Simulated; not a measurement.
## Zone-centre phonons of Ag$_{2}$CO$_{3}$: input and output

These are results of DFT PBEsol, scalar-relativistic, plane waves, PAW, not measurements.

Launched with:
```bash
dft run input.yaml --threads 4 --pin off --max-ram 12288MiB --backend cpu --events-out ev --progress --plain --runs-dir out
```

Input (bare energies are in eV):
```yaml
crystal:
  lattice:
    - [3.1382651098, 0.0, -0.108403595]
    - [0.0, 9.5843008352, 0.0]
    - [-0.321651708, 0.0, 4.9374732417]
  atoms:
    - { symbol: Ag, position: [0.2451813273, 0.9307044026, 0.198932937] }
    - { symbol: Ag, position: [0.7548186727, 0.4307044026, 0.801067063] }
    - { symbol: Ag, position: [0.7548186727, 0.0692955974, 0.801067063] }
    - { symbol: Ag, position: [0.2451813273, 0.5692955974, 0.198932937] }
    - { symbol: C, position: [0.1827748874, 0.25, 0.2841020843] }
    - { symbol: C, position: [0.8172251126, 0.75, 0.7158979157] }
    - { symbol: O, position: [1.014842872, 0.75, 0.9600785773] }
    - { symbol: O, position: [-0.014842872, 0.25, 0.0399214227] }
    - { symbol: O, position: [0.2789790256, 0.3661780108, 0.4053516102] }
    - { symbol: O, position: [0.7210209744, 0.8661780108, 0.5946483898] }
    - { symbol: O, position: [0.7210209744, 0.6338219892, 0.5946483898] }
    - { symbol: O, position: [0.2789790256, 0.1338219892, 0.4053516102] }
basis:
  ecutwfc: 420
kpoints:
  mp_grid: { grid: [12, 4, 8] }
hamiltonian:
  xc: pbesol
scf:
  occupations: { method: fixed }
output:
  eigenvalues: true
phonons:
  method: dfpt
  dielectric: true
  rigid_motions: translations
```

The end of the output:
```
--- Phonons (Γ-DFPT): 12 representative perturbations + reference, on 196 of 384 k-points (Σ response iterations 48) ---
  k mesh reduced under 1 symmetry operation, with k and −k counted as one. Each operation leaves every solved perturbation unchanged. A smaller set is not considered because the run solves the response ...
  ASR residual: 9.101e-5 → 0.000e0 eV/Å²; symmetrization residual: 4.287e-6 eV/Å²
  ASR residual per site (eV/Å²): 5.20e-5 5.20e-5 5.20e-5 5.20e-5 4.34e-5 4.34e-5 9.10e-5 9.10e-5 5.95e-5 5.95e-5 5.95e-5 5.95e-5
  Γ frequencies (cm⁻¹): 0.00 0.00 0.00 17.26 47.72 58.10 63.53 68.70 70.54 95.20 106.73 122.65 128.04 128.52 141.14 145.31 149.96 154.23 209.55 254.68 284.93 296.76 305.39 342.93 695.43 704.00 711.34 715.82 748.92 749.48 1066.61 1067.52 ...
  ε∞ (high-frequency dielectric tensor):
        4.549791    -0.000000     0.414310
       -0.000000     5.127278    -0.000000
        0.414310    -0.000000     4.859953
  ε⁰ (static dielectric tensor: ions relaxed, cell fixed):
       16.293314    -0.000000    -1.585347
       -0.000000    12.325742     0.000000
       -1.585347     0.000000    10.127444
  ε⁰ − ε∞ (ionic part):
       11.743523    -0.000000    -1.999657
       -0.000000     7.198464     0.000000
       -1.999657     0.000000     5.267491
  softest optical mode at Γ: 17.26 cm⁻¹; the repairs (sum rule, projections) moved no ω² at Γ by more than (2.28 cm⁻¹)²
  Born effective charges Z* (e; rows j = field, columns β = displacement):
    site 0:
         1.02481    0.02238    0.12418
         0.10835    1.51664    0.20717
         0.06580    0.28726    1.51096
    site 1:
         1.02481   -0.02238    0.12418
        -0.10835    1.51664   -0.20717
         0.06580   -0.28726    1.51096
    site 2:
         1.02481    0.02238    0.12418
         0.10835    1.51664    0.20717
         0.06580    0.28726    1.51096
    site 3:
         1.02481   -0.02238    0.12418
        -0.10835    1.51664   -0.20717
         0.06580   -0.28726    1.51096
    site 4:
         0.82367   -0.00000    1.05502
        -0.00000    3.36038   -0.00000
         0.99060   -0.00000    2.14148
    site 5:
         0.82367   -0.00000    1.05502
        -0.00000    3.36038   -0.00000
         0.99060   -0.00000    2.14148
    site 6:
        -1.08056    0.00000   -0.69082
         0.00000   -1.47861    0.00000
        -0.66631    0.00000   -2.12769
    site 7:
        -1.08056    0.00000   -0.69082
         0.00000   -1.47861    0.00000
        -0.66631    0.00000   -2.12769
    site 8:
        -0.89636   -0.21722   -0.30627
        -0.37512   -2.45753   -0.91359
        -0.22795   -0.42648   -1.51785
    site 9:
        -0.89636    0.21722   -0.30627
         0.37512   -2.45753    0.91359
        -0.22795    0.42648   -1.51785
    site 10:
        -0.89636   -0.21722   -0.30627
        -0.37512   -2.45753   -0.91359
        -0.22795   -0.42648   -1.51785
    site 11:
        -0.89636    0.21722   -0.30627
         0.37512   -2.45753    0.91359
        -0.22795    0.42648   -1.51785
  Z* charge neutrality: 4.516e-3 e pre-enforcement
  solved inside a basis spanned on kpoints, on 12×4×8 k-points, its susceptibility summed on 16×6×10: ε∞ is read to err by 1.9e-2, Z* by 2.5e-2 e (field_mesh: kpoints solves on kpoints); Z* is corrected for ...
  optical modes at Γ without the LO–TO term, one row a degenerate level:
      ω (cm⁻¹) modes IR ((D/Å)²/amu)
         17.26      1             0.0587
         47.72      1             0.3165
         58.10      1             0.0000
         63.53      1             0.0000
         68.70      1             3.9595
         70.54      1             0.0000
         95.20      1             0.0000
        106.73      1             2.0241
        122.65      1             0.1557
        128.04      1             0.0000
        128.52      1             0.0000
        141.14      1             0.0000
        145.31      1             0.0910
        149.96      1             0.0000
        154.23      1             0.0000
        209.55      1             0.0000
        254.68      1             8.0822
        284.93      1             1.3279
        296.76      1             0.0000
        305.39      1             8.8883
        342.93      1             0.0000
        695.43      1             0.6524
        704.00      1             0.1285
        711.34      1             0.0000
        715.82      1             0.0000
        748.92      1             2.3496
        749.48      1             0.0000
       1066.61      1             0.7431
       1067.52      1             0.0000
       1319.51      1            52.4726
       1343.32      1             0.0000
       1394.63      1            81.2860
       1495.40      1             0.0000
  optical modes at Γ + LO–TO along q̂ = [1.0000, 0.0000, 0.0000]:
      ω (cm⁻¹) modes IR ((D/Å)²/amu)
         17.26      1             0.0587
         47.72      1             0.3165
         58.10      1             0.0000
         63.53      1             0.0000
         70.54      1             0.0000
         95.20      1             0.0000
        106.67      1             2.1380
        122.65      1             0.1557
        124.98      1             3.4452
        128.04      1             0.0000
        128.52      1             0.0000
        141.14      1             0.0000
        146.02      1             0.3359
        149.96      1             0.0000
        154.23      1             0.0000
        209.55      1             0.0000
        259.25      1             7.8389
        284.93      1             1.3279
        296.76      1             0.0000
        305.39      1             8.8883
        342.93      1             0.0000
        695.96      1             0.5976
        704.00      1             0.1285
        711.34      1             0.0000
        715.82      1             0.0000
        749.48      1             0.0000
        753.66      1             2.4065
       1066.84      1             0.6708
       1067.52      1             0.0000
       1332.74      1            52.9415
       1343.32      1             0.0000
       1394.63      1            81.2860
       1495.40      1             0.0000
  optical modes at Γ + LO–TO along q̂ = [0.0000, 1.0000, 0.0000]:
      ω (cm⁻¹) modes IR ((D/Å)²/amu)
         19.57      1             0.0156
         53.90      1             0.1560
         58.10      1             0.0000
         63.53      1             0.0000
         68.70      1             3.9595
         70.54      1             0.0000
         95.20      1             0.0000
        106.73      1             2.0241
        123.90      1             0.0774
        128.04      1             0.0000
        128.52      1             0.0000
        141.14      1             0.0000
        145.31      1             0.0910
        149.96      1             0.0000
        154.23      1             0.0000
        209.55      1             0.0000
        254.68      1             8.0822
        286.86      1             0.1090
        296.76      1             0.0000
        342.93      1             0.0000
        343.43      1             8.1103
        695.43      1             0.6524
        704.24      1             0.1094
        711.34      1             0.0000
        715.82      1             0.0000
        748.92      1             2.3496
        749.48      1             0.0000
       1066.61      1             0.7431
       1067.52      1             0.0000
       1319.51      1            52.4726
       1343.32      1             0.0000
       1475.33      1            83.5840
       1495.40      1             0.0000
  optical modes at Γ + LO–TO along q̂ = [0.0000, 0.0000, 1.0000]:
      ω (cm⁻¹) modes IR ((D/Å)²/amu)
         17.26      1             0.0587
         47.72      1             0.3165
         58.10      1             0.0000
         63.53      1             0.0000
         70.54      1             0.0000
         70.59      1             3.8471
         95.20      1             0.0000
        122.65      1             0.1557
        124.05      1             0.9528
        128.04      1             0.0000
        128.52      1             0.0000
        141.14      1             0.0000
        146.03      1             0.1325
        149.96      1             0.0000
        154.23      1             0.0000
        209.55      1             0.0000
        284.93      1             1.3279
        295.22      1             7.7501
        296.76      1             0.0000
        305.39      1             8.8883
        342.93      1             0.0000
        696.26      1             0.6098
        704.00      1             0.1285
        711.34      1             0.0000
        715.82      1             0.0000
        749.12      1             2.3750
        749.48      1             0.0000
       1067.30      1             0.5330
       1067.52      1             0.0000
   ...
```

The run took 24 min on 4 threads of Arm Neoverse V1, with other jobs on the host, peak memory 7.3 GiB.